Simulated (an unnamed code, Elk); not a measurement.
Core levels of MgSe

```
CELL_PARAMETERS angstrom
0.00000 2.73372 2.73372
2.73372 0.00000 2.73372
2.73372 2.73372 0.00000
ATOMIC_POSITIONS crystal
Mg 0.00000 0.00000 0.00000
Se 0.50000 0.50000 0.50000
```

Atoms are numbered in the order listed.

Structure from Materials Project entry mp-10760 (possibly hypothetical), not relaxed further.

All numbers below come from DFT, PBE, all-electron APW+lo, Dirac cores, scalar-relativistic bands (Elk 11.2.3 with local patches).

Settings: a Γ-centred 8×8×8 k mesh, Fermi–Dirac smearing of 0.0136 eV, R·Kmax = 8 on the mean sphere radius, lmax = 10, no spin polarisation; local orbitals for empty d or f shells were added to the species files; the unnamed code's LAPW agrees with Elk's plain run of this crystal within 0.15 eV in the gap (where the two part, Elk's levels and gaps are left out).

Levels are Kohn–Sham eigenvalues in eV below the valence-band top. Cores are solved by the Dirac equation on point nuclei, without Breit or QED terms; the bands are scalar-relativistic. These are initial-state values: measured binding energies are usually larger (except deep s levels of the heaviest atoms), while splittings and shifts carry over better.

Mg1 (sphere radius 2.20 bohr, 10.42 e inside): 1s 1255.12
Se2 (sphere radius 2.40 bohr, 32.64 e inside): 1s 12494.1, 2s 1599.55, 2p1/2 1434.20, 2p3/2 1392.44, 3s 206.51, 3p1/2 149.97, 3p3/2 144.10

Shifts from these values (positive: deeper below the valence-band top) under changes of the run:

```json
{"change": "volume scaled by 0.96", "Mg1 1s (eV)": "?", "Se2 1s (eV)": "+0.02", "Se2 3p3/2 (eV)": "+0.04"}
{"change": "volume scaled by 0.99", "Mg1 1s (eV)": "-0.02", "Se2 1s (eV)": "+0.01", "Se2 3p3/2 (eV)": "+0.01"}
{"change": "volume scaled by 1.02", "Mg1 1s (eV)": "+0.04", "Se2 1s (eV)": "-0.01", "Se2 3p3/2 (eV)": "-0.02"}
{"change": "volume scaled by 1.06", "Mg1 1s (eV)": "+0.13", "Se2 1s (eV)": "-0.03", "Se2 3p3/2 (eV)": "-0.05"}
{"change": "volume scaled by 0.94", "Mg1 1s (eV)": "-0.13", "Se2 1s (eV)": "+0.04", "Se2 3p3/2 (eV)": "+0.06"}
{"change": "volume scaled by 0.98", "Mg1 1s (eV)": "-0.04", "Se2 1s (eV)": "+0.01", "Se2 3p3/2 (eV)": "+0.02"}
{"change": "volume scaled by 1.01", "Mg1 1s (eV)": "+0.02", "Se2 1s (eV)": "0.00", "Se2 3p3/2 (eV)": "-0.01"}
{"change": "volume scaled by 1.04", "Mg1 1s (eV)": "?", "Se2 1s (eV)": "-0.02", "Se2 3p3/2 (eV)": "-0.03"}
```

Problem. Give the missing entry: row "volume scaled by 0.96", column "Mg1 1s (eV)".

Solution. -0.09.

Problem. Give the missing entry: row "volume scaled by 1.04", column "Mg1 1s (eV)".

Solution. +0.09.

Wall times with 2 atoms in the input: unnamed code, 7.8 s on one thread (processor not recorded). The unnamed code was a development build.
